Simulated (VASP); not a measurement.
CuCl, 4 atoms in the cell. Symmetry: P6_3mc, No. 186, hexagonal system. The conventional cell has a = 3.910 Å, b = 3.910 Å, c = 6.420 Å, α = 90.00°, β = 90.00°, γ = 120.00°. Cu (site symmetry 3m) is surrounded by 4 Cl at 2.38 to 2.47 Å. Cl (site symmetry 3m) has 4 Cu at 2.38 to 2.47 Å as nearest neighbours. 

```yaml
Program: VASP 6.6.1
Task: relaxation of cell and atoms
Functional: PBEsol
Potentials_or_basis: VASP PAW PBE potentials, release 64 (Cu, Cl)
Cutoff: 600 eV
k_mesh: 9 × 9 × 4
Occupations: gaussian, width 0.03 eV
Spin: no spin polarisation
Further_INCAR_settings: ALGO = Normal; EDIFF = 1e-06; IBRION = 2; EDIFFG = -0.01; NSW = 90; ISIF = 3
```

Potentials or basis: VASP PAW PBE potentials, release 64 (Cu, Cl).

Launch:

```sh
$ cat potpaw_PBE.64/Cu/POTCAR potpaw_PBE.64/Cl/POTCAR > POTCAR
$ mpirun -np 1 vasp_std > vasp.out
```

Hardware: 1 thread of Intel(R) Xeon(R) Platinum 8259CL CPU @ 2.50GHz (Skylake/Cascade Lake), on a shared host.

Problem. How long does it take, and how much memory?

Solution. Run time: 9.2 min on 1 thread of Intel(R) Xeon(R) Platinum 8259CL CPU @ 2.50GHz (Skylake/Cascade Lake) (shared host), peak memory 0.28 GiB. Counts: scf iterations 124, k points 36, ion steps 15.
